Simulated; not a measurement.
**TaNi2: a stretch of c alone**

An exercise on one series of results from a longer session: the logs are not shown, and one member is left open.

Program: an electronic-structure code. Level of theory: DFT PBEsol, scalar-relativistic, plane waves, PAW. These are calculated values, not measurements.

2 further runs of the same task are left out: 2 set aside as unsound or not needed.

## The starting structure

It takes space group I4/mmm (No. 139, tetragonal). Conventional cell: a = 3.136 Å, b = 3.136 Å, c = 7.793 Å, α = 90.00°, β = 90.00°, γ = 90.00°. Ta (site symmetry 4/mmm) is surrounded by 10 Ni at 2.57 to 2.60 Å. Ni (site symmetry 4mm) is surrounded by 5 Ta at 2.57 to 2.60 Å and 5 Ni at 2.57 to 2.60 Å.

Coordinates:

```cif
data_structure
_symmetry_space_group_name_H-M 'P 1'
_symmetry_Int_Tables_number 1
_cell_length_a 3.1357
_cell_length_b 3.1357
_cell_length_c 7.7932
_cell_angle_alpha 90.000
_cell_angle_beta 90.000
_cell_angle_gamma 90.000
_cell_volume 76.63
loop_
_atom_site_label
_atom_site_type_symbol
_atom_site_fract_x
_atom_site_fract_y
_atom_site_fract_z
_atom_site_occupancy
Ta1 Ta 0.00000 0.00000 0.00000 1
Ta2 Ta 0.50000 0.50000 0.50000 1
Ni1 Ni 0.00000 0.00000 0.33342 1
Ni2 Ni 0.50000 0.50000 0.16658 1
Ni3 Ni 0.50000 0.50000 0.83342 1
Ni4 Ni 0.00000 0.00000 0.66658 1
```

It goes back to an entry of the Materials Project, which need not be the stable form.

The unstrained cell comes from an earlier run at this level (6 atoms, E(σ→0) -42835.0052 eV, gap none (metal)).

Set-up of the first run:

input.yaml reads:

```yaml
crystal:
  lattice:
    - [3.1357013565, 0.0, 0.0]
    - [0.0, 3.1357013565, 0.0]
    - [0.0, 0.0, 7.6373364517]
  atoms:
    - { symbol: Ta, position: [0.0, 0.0, 0.0] }
    - { symbol: Ta, position: [0.5, 0.5, 0.5] }
    - { symbol: Ni, position: [0.0, 0.0, 0.3334249854] }
    - { symbol: Ni, position: [0.5, 0.5, 0.1665750146] }
    - { symbol: Ni, position: [0.5, 0.5, 0.8334249854] }
    - { symbol: Ni, position: [0.0, 0.0, 0.6665750146] }
basis:
  ecutwfc: 420
kpoints:
  mp_grid: { grid: [12, 12, 6] }
hamiltonian:
  xc: pbesol
scf:
  occupations: { method: gaussian, width: 0.1 }
output:
  forces: true
  stress: true
  eigenvalues: true
relax:
  adjacent_minimum: "off"
  f_tol: 0.008
  max_steps: 40
```

Among the steps run: At -2.0 %; The cell strained by +2.0 %; The cell strained by -4.0 %; At +4.0 %; At -6.0 %; Strain +6.0 %.

One of the session's tables, all rows but one given; the rest of the session is left out.

It belongs to the step «Energy and stress against strain (a metal throughout)». Lengths are those of the vectors of the cell that was run; stresses in GPa:

| strain (%) | ΔE (meV/atom) | c (Å) |
| --- | --- | --- |
| -6.0 | 72.8 | 7.326 |
| -4.0 | 30.6 | 7.481 |
| -2.0 | 7.2 | 7.637 |
| +0.0 | 0.0 | 7.793 |
| +2.0 | ? | ? |
| +4.0 | 24.1 | 8.105 |
| +6.0 | 50.9 | 8.261 |

Q: Estimate the row for strain (%) = +2.0 from the others.

Worked estimate for «ΔE (meV/atom)». A straight line through the neighbours (0.0, 0.0) and (4.0, 24.1) gives 0.0 + (24.1 − 0.0) × (2.0 − 0.0) / (4.0 − 0.0) = 12.1; a parabola fitted to 4 rows on both sides gives 6.4.

**Answer.** ΔE (meV/atom): 6.4; c (Å): 7.949. In «ΔE (meV/atom)» the line misses by +5.7 and the parabola by 0.0.

ΔE is over the unstrained cell. Stress in GPa, positive in compression, on the Cartesian axes of the input. 

Limits of these values: Spin polarisation is off in the runs that give these values; a magnetic solution could lie lower. Warnings in the runs' records: stress scf threshold loose.

Wall times: PBEsol single point (6 atoms), 29 s; PBEsol relaxation (6 runs, 6 atoms), 57 to 98 s each; PBEsol cell relaxation (3 atoms), 2.6 min. They ran on one thread (processor not recorded). Each time covers all that its run computed. The program was a development build.
